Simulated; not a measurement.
How far is PAW off for ScCu?

```xyz
2
Lattice="3.2560 0.0000 0.0000 0.0000 3.2560 0.0000 0.0000 0.0000 3.2560" Properties=species:S:1:pos:R:3 pbc="T T T"
Sc    1.6280    1.6280    1.6280
Cu    0.0000    0.0000    0.0000
```

Atom numbers follow the list: Sc1, Cu2.

The cell is COD entry 1523972, as deposited and not checked against the literature; nothing was relaxed.

All numbers are computed: DFT, PBE, PAW with the program's default frozen-core files, fully relativistic files with spin-orbit coupling; DFT, PBE, all-electron LAPW, Dirac equation with spin-orbit coupling.

For PAW: a Γ-centred 11×11×11 k mesh, Fermi–Dirac smearing of 0.05 eV, cutoff 420 eV, no spin polarisation. LAPW targets a basis error of 0.5 meV/atom. The runs share mesh, smearing and spin set-up. Plane-wave (PAW) pressures include the program's estimate of the Pulay term.

Stress and pressure are positive in compression.

Levels count from the Fermi level.

```tsv
quantity	PAW	LAPW
pressure (GPa)	0.18	0.18
highest filled level at R (eV)	-1.425	-1.426
lowest empty level at R (eV)	3.085	3.085
highest filled level at M (eV)	-1.778	-1.777
lowest empty level at M (eV)	0.122	0.122
```

Timing: of two timed runs behind this (inputs of 2 atoms), the shorter took 30 s of wall time and the longer 2.3 min, on one thread of Arm Neoverse V2. Launch command: `dft run input.yaml --threads 1 --pin off --max-ram 2048MiB --backend cpu --events-out ev --progress --plain --runs-dir out`. The hosts were shared, so the times are rough. The program was a development build.
